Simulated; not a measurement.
Crystal: Zr2CN.

```xyz
4
Lattice="1.6450 0.9497 5.3726 -1.6450 0.9497 5.3726 0.0000 -1.8995 5.3726" Properties=species:S:1:pos:R:3 pbc="T T T"
Zr    0.0000    0.0000    4.0445
Zr    0.0000    0.0000   12.0734
N     0.0000    0.0000    8.0589
C     0.0000    0.0000    0.0000
```

The cell comes from a database or a generator and needn't be the stable form of this composition.

* Program: an electronic-structure code
* Task: single point
* Functional: PBE
* Potentials or basis: built-in PAW
* Cutoff: 420 eV (not typed: the program's choice for these potentials)
* k mesh: 9 × 9 × 9
* Occupations: fermi-dirac, width 0.05 eV
* Spin: no spin polarisation

On this cell: pressure 0.4 GPa; largest force 0.024 eV/Å; band gap on the k mesh none (metal or under the smearing width).

The same run follows on a disturbed copy (atoms moved at random, drawn with an rms of 0.05 Å):

```
CELL_PARAMETERS angstrom
1.64498 0.94973 5.37262
-1.64498 0.94973 5.37262
0.00000 -1.89946 5.37262
ATOMIC_POSITIONS crystal
Zr 0.26886 0.24186 0.24839
Zr 0.73841 0.76513 0.74748
N 0.49851 0.51079 0.49366
C 0.00353 0.99453 0.01036
```

Q: What does the disturbed cell give?

A: The energy (extrapolated to zero smearing) moves by +8.6 meV/atom; pressure 0.8 GPa; largest force 0.561 eV/Å; band gap on the k mesh none (metal or under the smearing width).

Forces on the atoms (eV/Å):
```
Zr  -0.402 -0.156 -0.183
Zr   0.410 -0.109  0.321
N    0.197 -0.142  0.189
C   -0.206  0.407 -0.327
```

Stress tensor (GPa, compression positive):
```
0.57 0.65 1.24
0.65 0.45 0.05
1.24 0.05 1.51
```

Cost: of two timed runs behind this (PBE single point; inputs of 4 atoms), the shorter took 5.2 s of wall time and the longer 21 s, on 2 threads of Intel Xeon at 2.7 GHz. Launch command: `dft run input.yaml --threads 2 --pin off --max-ram 5120MiB --backend cpu --events-out ev --progress --plain --runs-dir out`. The hosts were shared with other jobs. The program was a development build.
